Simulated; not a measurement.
The system is TiPd2.

```
CELL_PARAMETERS angstrom
-1.54623 1.70746 4.32556
1.54623 -1.70746 4.32556
1.54623 1.70746 -4.32556
ATOMIC_POSITIONS crystal
Pd 0.34234 0.34234 0.00000
Pd 0.65766 0.65766 0.00000
Ti 0.00000 0.00000 0.00000
```

The cell comes from a database or a generator and needn't be the stable form of this composition.

Base run:

* Program: an electronic-structure code
* Functional: PBEsol
* Potentials or basis: all-electron LAPW, scalar-relativistic
* Cutoff: 253 eV (chosen from the basis error)
* Basis error allowed: 0.002 eV/atom
* k mesh: 11 × 11 × 11
* Occupations: fermi-dirac, width 0.05 eV
* Spin: no spin polarisation

Its results: pressure -4.2 GPa.

**Question.** The run is repeated on the same cell with these changes: functional from PBEsol to r2SCAN. What comes out?

**Answer.** Pressure -0.5 GPa.

Time and hardware: of two timed runs behind this (inputs of 3 atoms), the shorter took 70 s of wall time and the longer 82 s, on 2 threads of Intel Xeon Platinum 8259CL (Skylake/Cascade Lake). The hosts were shared, and the program was a development build.
